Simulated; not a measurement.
## PIr$_{2}$ (Fm-3m): electronic heat capacity and spin susceptibility from the density of states

Level of theory: DFT PBE, scalar-relativistic, plane waves, PAW.

Plane waves to 420 eV, a k mesh through Γ of 14×14×14 on the computed 3-atom cell and Gaussian smearing (0.10 eV); no spin polarisation.

Relaxed cell: Fm-3m, a = 5.586 Å, b = 5.586 Å, c = 5.586 Å, α = 90.00°, β = 90.00°, γ = 90.00°, 3 atoms in the primitive cell. Whether it is the stable form of this composition wasn't checked.

The density of states at the Fermi level is 0.826 states/eV in the cell of 3 atoms (1 formula unit; both spins, tetrahedra on a 21×21×21 mesh).

Task: What Sommerfeld coefficient and Pauli susceptibility does this give?

Result: Per formula unit N(E_F) = 0.826 states/eV. γ = (π²/3) k_B² N(E_F) N_A = 2.357 mJ/(mol K²) per state/eV, so γ = 1.9 mJ/(mol K²), a mole of formula units. χ_P = μ_B² N(E_F) N_A = 3.23×10⁻⁵ emu/mol per state/eV gives 2.7×10⁻⁵ emu/mol. This is the bare band result: a measured γ of the same phase is as a rule larger by a factor 1 + λ from phonons and spin fluctuations, the spin part of χ is larger by the Stoner factor, and a measured χ also holds orbital and core terms. N(E_F) at one energy is sensitive to the mesh where the density of states has sharp peaks.

Spin-orbit coupling is left out, which matters for the bands of heavy elements.

Timing: the PBE single point behind this (3 atoms in its input) took 32 s of wall time on one thread (processor not recorded). The program was a development build.
